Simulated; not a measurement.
# WS₂: do energies and stresses tell the same story?

Level of theory: DFT PBE+D3(BJ), scalar-relativistic, plane waves, PAW.

Cutoff 420 eV; k points 12×12×12 on the computed 3-atom cell (Γ-centred); Gaussian smearing, width 0.02 eV; no spin polarisation.

Relaxed cell: R3m, a = 3.157 Å, b = 3.157 Å, c = 18.118 Å, α = 90.00°, β = 90.00°, γ = 120.00°, 3 atoms in the primitive cell. This form isn't the usual stable structure of the compound.

Energies at zero smearing and pressures from the stress tensor, at volumes with shape and atoms relaxed:
| V (Å³/atom) | E − E(first) (meV/atom) | P (GPa) |
| --- | --- | --- |
| 15.293 | 0.00 | 11.37 |
| 15.814 | -30.14 | 7.32 |
| 16.335 | -48.58 | 4.15 |
| 16.857 | -58.01 | 1.76 |
| 17.378 | -60.74 | 0.03 |
| 17.899 | -58.75 | -1.17 |
| 18.421 | -53.66 | -1.95 |
| 19.116 | -44.23 | -2.42 |

Task: Check P = −dE/dV between neighbouring volumes, and get the bulk modulus from the pressures alone.

Result: With 1 eV/Å³ = 160.2 GPa:
```
middle V (Å³/atom)  −ΔE/ΔV (GPa) mean P (GPa)
            15.553         9.264         9.343
            16.075         5.666         5.736
            16.596         2.897         2.957
            17.117         0.841         0.893
            17.639        -0.612        -0.570
            18.160        -1.566        -1.561
            18.768        -2.173        -2.188
```

The two differ by 0.08 GPa at most. The mean of two end pressures misses the average over a step by about ΔV² P″/12, up to 0.08 GPa here; with that taken off 0.06 GPa remains, from the finite cutoff, the mesh or the relaxation's tolerance. Around V = 17.378 Å³/atom, the two neighbours give B = −V ΔP/ΔV = 17.378 × 2.93 / 1.043 = 48.8 GPa, against B0 = 46.7 GPa from the Birch–Murnaghan fit of the energies, which describes these points poorly (B0' = 11.2).

Spin–orbit coupling is left out, which can shift energies with elements as heavy as these.

Wall time of the runs with 3 atoms in the input, where recorded: PBE+D3(BJ) cell relaxation, 29 s; PBE+D3(BJ) fixed-volume relaxation (7 runs), 33 to 52 s each; PBE+D3(BJ) single point, 48 s. They ran on one thread of AMD EPYC 9R45 (Zen 5). Launch command: `dft run input.yaml --threads 1 --pin off --max-ram 2560MiB --backend cpu --events-out ev --progress --plain --runs-dir out`. This isn't a like-for-like benchmark. The hosts were shared, and the program was a development build.
